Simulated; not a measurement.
**Perturbing Bi₄Se₃**

Base: a COD entry, its atoms then relaxed with PBE in this cell.

```
CELL_PARAMETERS angstrom
2.13500 1.23264 13.33333
-2.13500 1.23264 13.33333
0.00000 -2.46529 13.33333
ATOMIC_POSITIONS crystal
Bi 0.14461 0.14461 0.14461
Bi 0.85539 0.85539 0.85539
Bi 0.28726 0.28726 0.28726
Bi 0.71274 0.71274 0.71274
Se 0.41771 0.41771 0.41771
Se 0.58229 0.58229 0.58229
Se 0.00000 0.00000 0.00000
```

Atom numbers follow the list; atoms alike are taken as one site, whose name carries the number of the first.

The numbers come from a DFT calculation (PBE, plane waves and PAW, scalar-relativistic, 420 eV cutoff, Γ-centred 13×13×13 k-points, Fermi–Dirac smearing 0.05 eV).

Gradients in 10²¹ V/m²:

```tsv
site	atoms	V_zz base	η base	V_zz variant	η variant
Bi1	1, 2	7.43	0.00	7.04	0.00
Bi3	3, 4	-4.75	0.00	-4.66	0.00
Se5	5, 6	-1.95	0.00	-1.92	0.00
Se7	7	2.97	0.00	3.27	0.00
```

Question: Which change was made?
A. volume scaled by 1.06, ions relaxed
B. z stretched by 1 %, ions relaxed
C. z compressed by 1 %, ions relaxed
D. volume scaled by 0.98, ions relaxed

Answer: B. The largest change of V_zz is on Bi1, from 7.43 to 7.04. In per cent, |V_zz| changes by -5 to -2 on Bi, +10 on Se (all sites that start above 2).

With no gap above 0.1 eV, as in a metal, the gradients can converge slowly in k. Spin–orbit coupling is left out, which by the program's warning shifts gradients at and beside heavy atoms such as Bi by some per cent, and by up to a factor of two.

Run times: 5 timed runs behind this (inputs of 7 atoms) took 3.1 to 5.5 min of wall time each (median 3.3 min), on one thread of Intel Xeon 6975P-C (Granite Rapids). Launch command: `dft run input.yaml --threads 1 --pin off --max-ram 3072MiB --backend cpu --events-out ev --progress --plain --runs-dir out`. The hosts were shared, so the times are rough. The program was a development build.
